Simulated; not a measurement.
## BW: the effect of functional

The system is BW.

```
W B
1.0
     1.57030   -4.21265    0.00000
     1.57030    4.21265    0.00000
     0.00000    0.00000    3.07435
W B
2 2
Direct
  0.14461 0.85539 0.25000
  0.85539 0.14461 0.75000
  0.43898 0.56102 0.25000
  0.56102 0.43898 0.75000
```

The cell comes from a database or a generator and needn't be the stable form of this composition.

The cell isn't the ideal one: volume scaled by 0.98.

Alike in all runs:

```yaml
Program: an electronic-structure code
Task: single point
Potentials_or_basis: all-electron LAPW, scalar-relativistic
Basis_error_allowed: 0.002 eV/atom
k_mesh: 9 × 9 × 9
Occupations: fermi-dirac, width 0.05 eV
Spin: no spin polarisation
```

Q: One run gave: pressure 6.3 GPa; largest force 0.06 eV/Å. Which functional did it use?
A. r2SCAN
B. PBEsol
C. LDA

A: A.

| functional | cutoff | pressure (GPa) | largest force (eV/Å) |
| --- | --- | --- | --- |
| LDA | 256 eV (chosen from the basis error) | -3.0 | 0.04 |
| PBEsol | 255 eV (chosen from the basis error) | 3.4 | 0.08 |
| r2SCAN | 255 eV (chosen from the basis error) | 6.3 | 0.06 |

Wall time of the runs with 4 atoms in the input: LDA single point, 44 s; PBEsol single point, 54 s; r2SCAN single point, 69 s. They ran on 2 threads of AMD EPYC 7R43 (Zen 3). The times give a sense of scale, and aren't a controlled comparison. The hosts were shared, so the times are rough. The program was a development build.
